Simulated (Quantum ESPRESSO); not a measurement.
CSO: zone-centre phonons and dielectric response under several settings

```
CELL_PARAMETERS angstrom
2.60072 -3.62786 0.00000
2.60072 3.62786 0.00000
-0.93099 0.00000 4.14162
ATOMIC_POSITIONS crystal
S 0.31168 0.31168 0.99850
O 0.78374 0.78374 0.43643
C 0.58039 0.58039 0.24835
```

The cell comes from a database or a generator and needn't be the stable form of this composition.

All runs used Quantum ESPRESSO 7.5; k mesh 4 × 4 × 4, shifted; relaxed cell; no spin polarisation; cutoff 612 eV; occupations smeared at first, fixed for the response.

| level | potentials | volume (Å³/atom) | pressure (GPa) | lowest optical mode without the field (cm⁻¹) | highest optical mode without the field (cm⁻¹) | highest mode with the field (cm⁻¹) | ε∞ (mean) | ε0 (mean) | Born charge of atom 1 (e) |
| --- | --- | --- | --- | --- | --- | --- | --- | --- | --- |
| PBEsol | GBRV 1.5 PBEsol | 23.53 | 0.0 | 68 | 2072 | 2112 | 2.32 | 2.5 | -0.29 |
| AM05 | GBRV 1.5 PBE | ? | 0.1 | ? | ? | ? | ? | ? | ? |
| BLYP | GBRV 1.5 PBE | 34.08 | 0.1 | 37 | 2018 | 2050 | 1.83 | 2.0 | -0.29 |
| vdW-DF-cx | GBRV 1.5 PBE | 23.22 | 0.0 | 85 | 2044 | 2086 | 2.33 | 2.5 | -0.30 |

Task: What stands in the row left open?

Result: Volume 34.18 Å³/atom; lowest optical mode without the field 35 cm⁻¹; highest optical mode without the field 2080 cm⁻¹; highest mode with the field 2110 cm⁻¹; ε∞ 1.81; ε0 2.0; Born charge of atom 1 -0.28 e.

Caveats: the potentials were made for another functional, which shifts forces and pressure (some runs); the volume moved by over 15 % at a fixed basis, so the end points are rough (some runs); the cell relaxed to another space group than the one typed (some runs).

For the row left open. Caveat: the potentials were made for another functional, which shifts forces and pressure; the volume moved by over 15 % at a fixed basis, so the end points are rough.

Wall-clock times: PBEsol phonon run, 2.9 min; BLYP phonon run, 3.3 min; AM05 phonon run, 3.5 min; vdW-DF-cx phonon run, 5.7 min. They ran on 4 MPI ranks of Intel Xeon 6975P-C (Granite Rapids). Each time covers all that its run computed. The hosts were shared with other jobs.
